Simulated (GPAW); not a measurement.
Here is a GPAW 26.7.0 calculation.

run.py

```python
import json
import numpy as np
from ase import Atoms
from ase.constraints import FixSymmetry
from ase.filters import FrechetCellFilter
from ase.io import read, write
from ase.optimize import BFGS
from phonopy import Phonopy
from phonopy.structure.atoms import PhonopyAtoms
from gpaw import GPAW, PW

atoms = read('SiTe2.cif')

calc = GPAW(mode=PW(600),
            xc='MGGA_X_RSCAN+MGGA_C_RSCAN',
            kpts={'size': (7, 7, 4), 'gamma': True},
            occupations={'name': 'fermi-dirac', 'width': 0.05},
            nbands=17,
            convergence={'density': 1e-06, 'eigenstates': 1e-09},
            maxiter=150,
            txt='gpaw.txt')
atoms.calc = calc
atoms.set_constraint(FixSymmetry(atoms))
BFGS(FrechetCellFilter(atoms), trajectory='relax.traj', logfile='-').run(fmax=0.005, steps=40)
atoms.set_constraint()
energy = atoms.get_potential_energy()
forces = atoms.get_forces()
stress = atoms.get_stress()
calc.write('gs.gpw')
write('result.traj', atoms)
print('Cell:', atoms.cell.cellpar().round(4))
print(atoms.get_scaled_positions().round(5))

def force_constants(scale):
    unit = PhonopyAtoms(symbols=atoms.get_chemical_symbols(), cell=atoms.cell[:] * scale**(1 / 3),
                        scaled_positions=atoms.get_scaled_positions())
    ph = Phonopy(unit, supercell_matrix=np.diag([1, 1, 1]), primitive_matrix=np.eye(3), symprec=1e-4)
    ph.generate_displacements(distance=0.02)
    forces = []
    for i, sc in enumerate(ph.supercells_with_displacements):
        a = Atoms(sc.symbols, cell=sc.cell, scaled_positions=sc.scaled_positions, pbc=True)
        c = GPAW(mode=PW(510),
                 xc='MGGA_X_RSCAN+MGGA_C_RSCAN',
                 kpts={'size': (7, 7, 4), 'gamma': True},
                 occupations={'name': 'fermi-dirac', 'width': 0.05},
                 nbands=17,
                 convergence={'density': 1e-06, 'eigenstates': 1e-09},
                 maxiter=150,
                 txt=f'disp-{scale:.3f}-{i:02d}.txt')
        a.calc = c
        f = a.get_forces()
        forces.append(f - f.mean(axis=0))
        print(f'displacement {i}: drift', f.mean(axis=0).round(5), flush=True)
    ph.forces = forces
    ph.produce_force_constants()
    ph.symmetrize_force_constants()
    return ph

qpoints = [[0.0, 0.0, 0.0]]
results = {}
for scale in [1.0]:
    ph = force_constants(scale)
    ph.run_qpoints(qpoints)
    nu = ph.qpoints.frequencies * 33.35641  # THz to cm^-1
    results[f'{scale:.3f}'] = nu.tolist()
    for qp, f in zip(qpoints, nu):
        print(scale, np.round(qp, 4), f.round(2))
json.dump(results, open('phonons.json', 'w'))
```

The input SiTe2.cif:

```cif
data_SiTe2
_cell_length_a 3.80047037
_cell_length_b 3.80047037
_cell_length_c 7.07908640
_cell_angle_alpha 90.00000000
_cell_angle_beta 90.00000000
_cell_angle_gamma 120.00000000
_space_group_name_H-M_alt 'P1'
_space_group_name_Hall 'P 1'
_space_group_IT_number 1
loop_
_space_group_symop_operation_xyz
'x,y,z'
loop_
_atom_site_label
_atom_site_type_symbol
_atom_site_symmetry_multiplicity
_atom_site_Wyckoff_symbol
_atom_site_fract_x
_atom_site_fract_y
_atom_site_fract_z
_atom_site_occupancy
Te1 Te 1 a 0.6666666667 0.3333333333 0.2265916000 1
Te2 Te 1 a 0.3333333333 0.6666666667 0.7734084000 1
Si1 Si 1 a 0.0000000000 0.0000000000 0.0000000000 1
```

Potentials or basis: GPAW PAW data sets (gpaw-data 1.2.1), pw.

The run is started by

```sh
$ OMP_NUM_THREADS=1 python run.py
```

Question: Estimate the highest phonon frequency at Γ.

Answer: 312 cm⁻¹.

Question: What does it give for the relaxed volume?

Answer: 29.66 Å³/atom.

Phonon frequencies in cm⁻¹ (negative: imaginary):
```
              q point                  frequencies
(0.000, 0.000, 0.000)  0 0 0 87 87 153 207 207 312
```

Caveat: the cutoff is short for stress and forces, so pressures can be off by a GPa or more; the PAW data sets were made with another functional, which shifts forces and pressure a little. Spin-orbit coupling is left out, which matters for the levels of Te.

The rSCAN phonon run behind this took 14 min of wall time on one thread of Intel Xeon 6985P-C (Granite Rapids). The host was shared with other jobs, which can slow a run.
